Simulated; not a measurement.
# GeS2: computed DOS

```
Ge S
1.0
    -2.74000    2.74000    4.57150
     2.74000   -2.74000    4.57150
     2.74000    2.74000   -4.57150
Ge S
2 4
Cartesian
  0.0000 0.0000 0.0000
  0.0000 2.7400 2.2858
  1.3081 1.3700 1.1429
  -1.3700 1.4319 3.4286
  1.4319 1.3700 5.7144
  4.1100 1.3081 -1.1429
```

The cell is COD entry 1528803, as deposited and not checked against the literature; nothing was relaxed.

Computed with an electronic-structure code, DFT, PBE, all-electron LAPW, scalar-relativistic.

Sampling and basis: a Γ-centred 4×4×5 k mesh, Fermi–Dirac smearing of 0.03 eV, basis error target 0.5 meV/atom, no spin polarisation; this mesh doesn't keep the crystal's whole symmetry, which leaves small spurious terms.

(1) Which of the resolved shells contributes most in the top eV of the valence band?

(2) Tabulate the density of states.

Answers

(1) S 3p, with 95 % of all states there; Ge 4p follows with 2 %.

(2) States per eV and cell, averaged over 0.4 eV, from -8.9 to 5.7 eV, with energies (bin centres) from the valence-band top; empty bins are left out. The partial columns, the largest 3 alone, are projections on Löwdin-orthogonalised atomic shells (those that the program's projection atoms carry: the occupied ones and, for some elements, an empty d or f shell; other empty shells have no column), summed over atoms of an element. Weights on diffuse s and p shells depend on that basis and aren't pure angular character.
```csv
E (eV),total,S 3p,Ge 4p,Ge 4s
-8.8,0.24,0.09,0.01,0.13
-8.4,0.98,0.35,0.05,0.44
-8.0,2.26,0.82,0.17,0.89
-7.6,1.41,0.52,0.12,0.50
-7.2,0.27,0.10,0.03,0.08
-6.8,1.34,0.52,0.15,0.37
-6.4,2.16,0.85,0.24,0.56
-6.0,1.14,0.47,0.14,0.27
-5.6,0.19,0.09,0.02,0.04
-5.2,0.01,0.00,0.00,0.00
-4.8,0.34,0.20,0.13,0.00
-4.4,4.42,2.67,1.51,0.03
-4.0,5.06,3.17,1.56,0.06
-3.6,0.48,0.32,0.12,0.01
-3.2,4.10,2.87,0.82,0.06
-2.8,5.34,3.86,1.02,0.04
-2.4,3.27,2.57,0.44,0.03
-2.0,6.10,4.95,0.73,0.04
-1.6,2.40,2.04,0.21,0.01
-1.2,3.17,2.91,0.11,0.02
-0.8,5.30,4.95,0.15,0.02
-0.4,8.29,7.87,0.16,0.03
0.0,1.73,1.68,0.02,0.00
2.8,3.16,1.57,0.25,0.99
3.2,6.66,3.31,0.59,2.00
3.6,0.45,0.17,0.12,0.07
4.0,1.94,0.47,0.95,0.04
4.4,3.59,0.91,1.84,0.05
4.8,4.43,1.14,2.16,0.04
5.2,3.12,0.81,1.47,0.07
5.6,4.02,1.03,1.86,0.07
```

The run behind this (6 atoms in its input) took 4.6 min of wall time on 2 threads (processor not recorded). The program was a development build.
